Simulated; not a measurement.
# SrO (Fm-3m): a series of runs

One crystal, SrO, is run at these levels: PBE, LDA, PBEsol; tasks: single point.

Everything below comes from runs of the program. Logs are shortened: lines on timing, memory, paths and dates and some standing lists are left out, and cuts for length are marked.

## 1. The structure

It takes space group Fm-3m (No. 225, cubic). Conventional cell: a = 5.133 Å, b = 5.133 Å, c = 5.133 Å, α = 90.00°, β = 90.00°, γ = 90.00°. Sr (site symmetry m-3m) is surrounded by 6 O at 2.57 Å. O (site symmetry m-3m) has 6 Sr at 2.57 Å as nearest neighbours.

## 2. Single point, PBE

The input, input.yaml:

```yaml
crystal:
  lattice:
    - [0.0, 2.5663, 2.5663]
    - [2.5663, 0.0, 2.5663]
    - [2.5663, 2.5663, 0.0]
  atoms:
    - { symbol: Sr, position: [0.5, 0.5, 0.5] }
    - { symbol: O, position: [0.0, 0.0, 0.0] }
hamiltonian:
  xc: pbe
  pseudopotentials: { kind: paw }
kpoints:
  mp_grid: { grid: [9, 9, 9] }
scf:
  occupations: { method: gaussian, width: 0.05 }
output:
  forces: true
  stress: true
  eigenvalues: true
```

Potentials or basis: built-in PAW.

Started as:

```bash
$ dft run input.yaml --threads 2 --pin off --max-ram 5632MiB --backend cpu --events-out ev --progress --plain --runs-dir out
```

The log of the run:

```text
Warning: RAYON_NUM_THREADS=2 ignored (pool sized by the plan → 2); use --threads N
Engine: dft, aarch64-unknown-linux-gnu
Pseudopotentials: kind: paw
Pseudopotential: Sr, paw, valence charge 10, recommended cutoff 420 eV (normal), Sr.paw
Pseudopotential: O, paw, valence charge 6, recommended cutoff 420 eV (normal), O.paw
Functional definition: PBE
  parameter kappa = 0.804
  parameter beta = 0.06672455060314922
  exchange = pbe_x(kappa = kappa, mu = beta*pi^2/3)
  correlation = pbe_c(beta = beta)
Crystal: 2 atoms, lattice volume = 33.803 Å³
Basis set: ecut = 420 eV, 645 PW (Γ), exchange–correlation on 50×50×50 points (8 copies of the dense FFT grid, shifted against one another)
Bands: 12, of which v1, the nominal top of the filled ones, is band 8 counted from 1 (7 counted from 0)
Symmetry: 48 space group operations
Space group: Fm-3m (ITA 225), of the structure as read, at distance tolerance 3.2e-5 Å
k-points: 35 of 729
Non-local potential: Sr, projectors of the file, l = 0: 3, l = 1: 2, l = 2: 2
Non-local potential: O, projectors of the file, l = 0: 2, l = 1: 2, l = 2: 1
PAW form: soft (Blöchl's): semilocal exchange-correlation on the pseudo side does not see the compensation charge
PAW one-centre angular grid: Sr, 110 points (default); XC on 64 Gauss nodes
PAW one-centre angular grid: O, 110 points (default); XC on 64 Gauss nodes
Initial density: superposition of atomic densities (neutral atoms: chi_scale 0, normalization atom), corrected by the library's trained network
Initial wavefunctions: pseudopotential atomic-orbital guess
Functional: x = pbe(κ = 0.804, μ = 0.2195149727645171), c = pbe(β = 0.06672455060314922)
SCF iter   1: F=—  HF=-4114.615186 eV  |F-HF|=—  |Δ(HF+E_count)|=         —  Δρ=3.61e-4  dr2=5.89e-6  ethr=1.77e-3  ⟨swp⟩=8.2  Hψ=3319  notcnv=0
preconditioner: auto → none  [insulator: Δε(μ)=3.359 eV  Ē_g=16.215 eV  σ=0.050 eV  W_gap=1.00  n_scr=8 (ndim 8)  ℏωp=23.9 eV  f_vac=0.000  D(μ)=0.00/eV (n_scr^D=0)  ε∞_Penn≈3.2]
SCF iter   2: F=—  HF=-4114.616149 eV  |F-HF|=—  |Δ(HF+E_count)|=   9.63e-4  Δρ=4.18e-4  dr2=6.18e-5  ethr=3.68e-8  ⟨swp⟩=4.5  Hψ=1464  notcnv=0
SCF iter   3: F=—  HF=-4114.616169 eV  |F-HF|=—  |Δ(HF+E_count)|=   1.99e-5  Δρ=2.12e-4  dr2=1.39e-5  ethr=3.68e-8  ⟨swp⟩=2.9  Hψ=744  notcnv=0
SCF iter   4: F=—  HF=-4114.616197 eV  |F-HF|=—  |Δ(HF+E_count)|=   2.80e-5  Δρ=6.92e-5  dr2=1.78e-6  ethr=3.68e-8  ⟨swp⟩=2.1  Hψ=675  notcnv=0
SCF iter   5: F=—  HF=-4114.616197 eV  |F-HF|=—  |Δ(HF+E_count)|=   1.90e-7  Δρ=3.62e-5  dr2=4.99e-7  ethr=1.11e-8  ⟨swp⟩=1.0  Hψ=420  notcnv=0
SCF iter   6: F=—  HF=-4114.616197 eV  |F-HF|=—  |Δ(HF+E_count)|=   8.68e-8  Δρ=1.88e-5  dr2=1.38e-7  ethr=3.12e-9  ⟨swp⟩=1.0  Hψ=420  notcnv=0
SCF iter   7: F=-4114.616197 eV  HF=-4114.616197 eV  |F-HF|=8.05e-9  |Δ(HF+E_count)|=   2.88e-8  Δρ=4.96e-6  dr2=9.21e-9  ethr=6.25e-10  ⟨swp⟩=5.3  Hψ=1553  notcnv=0
SCF 1 converged in 7 iterations: F = -4114.616197 eV  dr2 = 9.21e-9
SCF converged after 7 iterations
Free energy (F): -4114.616197 eV
Harris-Foulkes:  -4114.616197 eV  (|F-HF|=8.05e-9)
Internal energy: -4114.616197 eV  (E = F + TS)
E sigma→0 (E₀):  -4114.616197 eV
Fermi energy:    9.681315 eV
--- Per-component energies (eV) ---
  E_band       = -56.765732
  E_kinetic    = 423.488255
  E_local      = -861.437591  (includes V_loc(G=0)·N_el)
  E_nonlocal   = 250.220243
  E_hartree    = 233.145042
  E_xc         = -249.540847
  E_vxc        = -259.392338  (∫ρ·V_xc dr)
  E_paw        = -2852.376495  (= ΣΔE_a)
  E_vpaw       = -75.935557  (= ΣTr[D̂ρ^β])
  E_aug_tail   = 0.002416  (compensation charges beyond the density's cutoff)
  E_ewald      = -1058.117221
  E_smearing   = -0.000000  (= −TS)
  E_closure    = 0.000000  (closes the sum)
  Σ components = -4114.616197   (vs F -4114.616197, Δ=0.00e0)
--- Forces (eV/Å), atoms counted from 1 ---
  atom   1  Sr    -0.00000000     0.00000000     0.00000000
  atom   2  O     -0.00000000     0.00000000    -0.00000000
  max |Σ_I F_I| component: 4.14e-30 eV/Å
--- Stress (GPa, compression-positive) ---
        3.324352       0.000000       0.000000
        0.000000       3.324352       0.000000
        0.000000       0.000000       3.324352
  P = ⅓ Tr σ = 3.3244 GPa (33.244 kbar)
--- Band table (eV; the first three rows and the last of 35) ---
  k-point 0: bands = ["-24.2890", "-7.0713", "-5.9221", "-5.9221", "-5.9221", "7.9974", "7.9974", "7.9974", "12.0453", "14.2710", "14.2710", "14.2710"]
  k-point 1: bands = ["-24.2727", "-7.3669", "-5.9319", "-5.9319", "-5.6671", "7.6318", "7.8417", "7.8417", "12.6090", "14.1337", "14.5122", "14.5122"]
  k-point 2: bands = ["-24.2310", "-7.8768", "-5.9566", "-5.9566", "-5.2606", "6.9110", "7.4823", "7.4823", "13.8627", "14.0665", "15.1850", "15.1850"]
  k-point 34: bands = ["-24.1071", "-7.8122", "-6.5505", "-6.5421", "-5.3575", "6.8699", "7.4815", "7.6063", "13.6089", "14.6278", "16.7555", "18.9296"]
```

Wall time 0.6 s (2 threads of Arm Neoverse V2, shared host); peak memory 0.26 GiB.

What came out:

| Property | Result |
| --- | --- |
| Free energy | -4114.6162 eV |
| Pressure | 3.3 GPa |
| Band gap on the k mesh | 3.37 eV, indirect (least direct gap 3.45 eV) |

Caveat: odd divisions of the mesh miss points on the zone boundary, where band edges often lie, so the gap on the mesh can be too wide; the pressure holds a Pulay correction of +0.4 GPa for the finite cutoff.

## 3. Single point, LDA, spin-orbit coupling, no magnetisation

The input, input.yaml:

```yaml
crystal:
  lattice:
    - [0.0, 2.5663, 2.5663]
    - [2.5663, 0.0, 2.5663]
    - [2.5663, 2.5663, 0.0]
  atoms:
    - { symbol: Sr, position: [0.5, 0.5, 0.5] }
    - { symbol: O, position: [0.0, 0.0, 0.0] }
hamiltonian:
  xc: lda
  pseudopotentials: { kind: paw_fr }
magnetization:
  noncollinear: true
  spin_orbit: true
kpoints:
  mp_grid: { grid: [7, 7, 7] }
scf:
  occupations: { method: gaussian, width: 0.01 }
output:
  forces: true
  stress: true
  eigenvalues: true
  write_density: true
  write_potential: true
  elf: true
  volumetric_format: npy
```

Potentials or basis: built-in PAW.

Started as:

```bash
$ dft run input.yaml --threads 2 --pin off --max-ram 5632MiB --backend cpu --events-out ev --progress --plain --runs-dir out
```

Wall time 2.3 s (2 threads of Arm Neoverse V2, shared host); peak memory 0.33 GiB.

The run converged. Its results:

| Item | Value |
| --- | --- |
| Free energy | -4003.4037 eV |
| Pressure | -3.8 GPa |
| Band gap on the k mesh | 3.23 eV, indirect (least direct gap 3.29 eV) |

Levels at points of the mesh, in eV from the valence-band top:
| k point | band 14 | band 15 | band 16 | band 17 | band 18 | band 19 |
| --- | --- | --- | --- | --- | --- | --- |
| (0.00, 0.00, 0.00) | 0.00 | 0.00 | 0.00 | 3.83 | 3.83 | 6.15 |

Caveat: odd divisions of the mesh miss points on the zone boundary, where band edges often lie, so the gap on the mesh can be too wide; the pressure holds a Pulay correction of +0.5 GPa for the finite cutoff; the PAW data sets come from PBE, with cores solved anew for the run's functional, which leaves a small shift of forces and pressure.

## 4. Single point, PBEsol

The input, input.yaml:

```yaml
crystal:
  lattice:
    - [0.0, 2.5663, 2.5663]
    - [2.5663, 0.0, 2.5663]
    - [2.5663, 2.5663, 0.0]
  atoms:
    - { symbol: Sr, position: [0.5, 0.5, 0.5] }
    - { symbol: O, position: [0.0, 0.0, 0.0] }
hamiltonian:
  xc: pbesol
  pseudopotentials: { kind: paw }
kpoints:
  mp_grid: { grid: [9, 9, 9] }
scf:
  occupations: { method: gaussian, width: 0.05 }
output:
  forces: true
  stress: true
  eigenvalues: true
```

Started as:

```bash
$ dft run input.yaml --threads 2 --pin off --max-ram 5632MiB --backend cpu --events-out ev --progress --plain --runs-dir out
```

Wall time 0.61 s (2 threads of Arm Neoverse V2, shared host); peak memory 0.26 GiB.

Results (log left out):

```
Free energy            : -4056.1152 eV
Pressure               : -0.6 GPa
Band gap on the k mesh : 3.26 eV, indirect (least direct gap 3.34 eV)
```

Levels at points of the mesh, in eV from the valence-band top:
| k point | band 4 | band 5 | band 6 | band 7 | band 8 | band 9 | band 10 | band 11 | band 12 |
| --- | --- | --- | --- | --- | --- | --- | --- | --- | --- |
| (0.00, 0.00, 0.00) | -13.79 | -13.79 | 0.00 | 0.00 | 0.00 | 3.89 | 6.22 | 6.22 | 6.22 |

Caveat: odd divisions of the mesh miss points on the zone boundary, where band edges often lie, so the gap on the mesh can be too wide; the pressure holds a Pulay correction of +0.4 GPa for the finite cutoff; the PAW data sets come from PBE, with cores solved anew for the run's functional, which leaves a small shift of forces and pressure. PBEsol gaps usually lie below the measured ones, often by a third to a half.

## 5. The runs side by side

| level | spin | k mesh | smearing | gap on the mesh (eV) | pressure (GPa) |
| --- | --- | --- | --- | --- | --- |
| PBE | off | 9 × 9 × 9 | gaussian 0.05 eV | 3.37 | 3.3 |
| LDA | SOC, no magnetisation | 7 × 7 × 7 | gaussian 0.01 eV | 3.23 | -3.8 |
| PBEsol | off | 9 × 9 × 9 | gaussian 0.05 eV | 3.26 | -0.6 |

Alike in all rows: task single point; potentials or basis built-in PAW; cell as given; cutoff (eV) 420.

The pressure there spans -3.8 GPa (LDA) to 3.3 GPa (PBE); a positive pressure means that this level wants a larger cell, a negative one a smaller.

Caveats: odd divisions of the mesh miss points on the zone boundary, where band edges often lie, so the gap on the mesh can be too wide; the PAW data sets come from PBE, with cores solved anew for the run's functional, which leaves a small shift of forces and pressure (some runs).

Total energies depend on the potentials used, so only differences within one code and one set of settings carry meaning.
